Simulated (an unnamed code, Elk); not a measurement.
**Deep levels in BaS**

```xyz
2
Lattice="0.0000 3.1938 3.1938 3.1938 0.0000 3.1938 3.1938 3.1938 0.0000" Properties=species:S:1:pos:R:3 pbc="T T T"
Ba    0.0000    0.0000    0.0000
S     3.1938    3.1938    3.1938
```

Atoms are numbered in the order listed.

The cell is COD entry 9008600, as deposited and not checked against the literature; nothing was relaxed.

The calculation used DFT, PBE, all-electron APW+lo, Dirac cores, scalar-relativistic bands in Elk 11.2.3 with local patches.

Numerical set-up: a Γ-centred 7×7×7 k mesh, Fermi–Dirac smearing of 0.0136 eV, R·Kmax = 8 on the mean sphere radius, lmax = 10, no spin polarisation; local orbitals for empty d or f shells were added to the species files; the unnamed code's LAPW agrees with Elk's plain run of this crystal within 0.15 eV in the gap (where the two part, Elk's levels and gaps are left out).

Levels are Kohn–Sham eigenvalues in eV below the valence-band top. Cores are solved by the Dirac equation on point nuclei, without Breit or QED terms; the bands are scalar-relativistic. These are initial-state values: measured binding energies are usually larger (except deep s levels of the heaviest atoms), while splittings and shifts carry over better.

Ba1 (sphere radius 2.80 bohr, 53.68 e inside): 1s 37222.6, 2s 5874.7, 2p1/2 5533.1, 2p3/2 5151.4, 3s 1233.94, 3p1/2 1090.64, 3p3/2 1016.84, 3d3/2 765.57, 3d5/2 749.84, 4s 235.77, 4p1/2 183.68, 4p3/2 168.30
S2 (sphere radius 2.20 bohr, 14.53 e inside): 1s 2396.9, 2s 203.08, 2p1/2 148.70, 2p3/2 147.43

(1) What are the spin–orbit splittings of the core shells of Ba1?

Shifts from these values (positive: deeper below the valence-band top) under changes of the run:

```csv
change,Ba1 1s (eV),Ba1 4p3/2 (eV),S2 1s (eV),S2 2p3/2 (eV)
functional LDA,?,-0.50,?,-0.01
volume scaled by 0.96,-0.19,-0.18,-0.05,-0.03
volume scaled by 0.99,-0.05,-0.04,-0.01,-0.01
volume scaled by 1.02,+0.09,+0.09,+0.02,+0.01
volume scaled by 1.06,+0.27,+0.26,+0.07,+0.04
volume scaled by 0.94,-0.29,-0.28,-0.07,-0.04
volume scaled by 0.98,-0.09,-0.09,-0.02,-0.01
volume scaled by 1.01,+0.05,+0.04,+0.01,+0.01
volume scaled by 1.04,+0.18,+0.18,+0.04,+0.03
```

(2) What belongs in the row "functional LDA", column "Ba1 1s (eV)"?

(3) Give the missing entry: row "functional LDA", column "S2 1s (eV)".

Answers

(1) 2p 381.7 eV, 3p 73.8 eV, 3d 15.7 eV, 4p 15.4 eV.

(2) -39.51.

(3) -8.75.

Wall times with 2 atoms in the input: unnamed code, 15 s, on one thread. The hosts were shared, so the times are rough. The unnamed code was a development build.
